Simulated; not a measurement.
Least gaps of 7 solids at two levels of theory, each on its r2SCAN cell, computed with an electronic-structure code; one solid is withheld. Hybrids mostly run on coarser meshes. The set is drawn from solids with one anion, without Pb, Bi, Tl or Hg, whose band edges agree at both levels. Spin-unpolarised throughout; all numbers are computed.

```csv
solid,r2SCAN (eV),HSE06 (eV),"edges, r2SCAN"
CsAuBr3 (I4/mmm),0.69,1.06,S₀–Γ (0.42) → S₀–Γ (0.32)
AgBr (rocksalt),1.29,2.03,L → Γ
CsCdBr3 (P6_3/mmc),3.60,4.14,Γ
RbBr (rocksalt),4.89,5.44,Γ
KBr (rocksalt),5.07,5.60,Γ
LiBr (rocksalt),5.88,6.21,K–Γ (0.78) → Γ
```

Task: Fit a straight line y = a x + b, with x the r2SCAN gap and y the HSE06 gap.

Result: n = 6, Σx = 21.420, Σy = 24.480, Σx² = 99.292, Σxy = 109.763. Then a = (nΣxy − ΣxΣy)/(nΣx² − (Σx)²) = 0.980 and b = (Σy − aΣx)/n = +0.581 eV. The standard error of a is 0.033, and the residuals are CsAuBr3 -0.20, AgBr +0.18, CsCdBr3 +0.03, RbBr +0.07, KBr +0.05, LiBr -0.13 eV.

Task: Cs2TiBr6 (vacancy-ordered double perovskite) has an r2SCAN gap of 1.85 eV. Predict its HSE06 gap.

Result: 0.980 × 1.85 + (0.581) = 2.39 eV; the run gives 2.76 eV. The miss, +0.37 eV, is larger than any residual of the fit (largest residual 0.20 eV).

Task: Is the correction a rigid shift, or does it grow with the gap?

Result: The slope, 0.980 ± 0.033, can't be told from one, so these rows are served by a rigid shift of +0.51 eV. The row-by-row corrections run from +0.33 to +0.74 eV.

No spin-orbit coupling is included; it can move band edges with weight on the heavy atoms by tenths of an eV.

Where an edge lies off the special points, it is a point of the mesh or the k point where a search put PBE's edge or least direct gap, reused for the other functionals, whose own edges may lie a little apart.

The meshes of the hybrids are coarse, so their gaps aren't converged to the digits shown.

Time and hardware: 38 timed runs behind this (inputs of 2 to 10 atoms) took 0.65 s to 8 min of wall time each (median 11 s), on 2 to 4 threads of various AMD EPYC, Arm Neoverse and Intel Xeon processors (where recorded), plus one NVIDIA H100 GPU for one of the runs. Among them: PBE band structure (7 runs), 0.65 to 58 s each on 2 to 4 threads; HSE06 single point (7 runs), 8.6 s to 8 min each on 2 to 4 threads, plus one NVIDIA H100 GPU for one of the runs. Each time covers all that its run computed. Some hosts were shared with other jobs. The program was a development build.
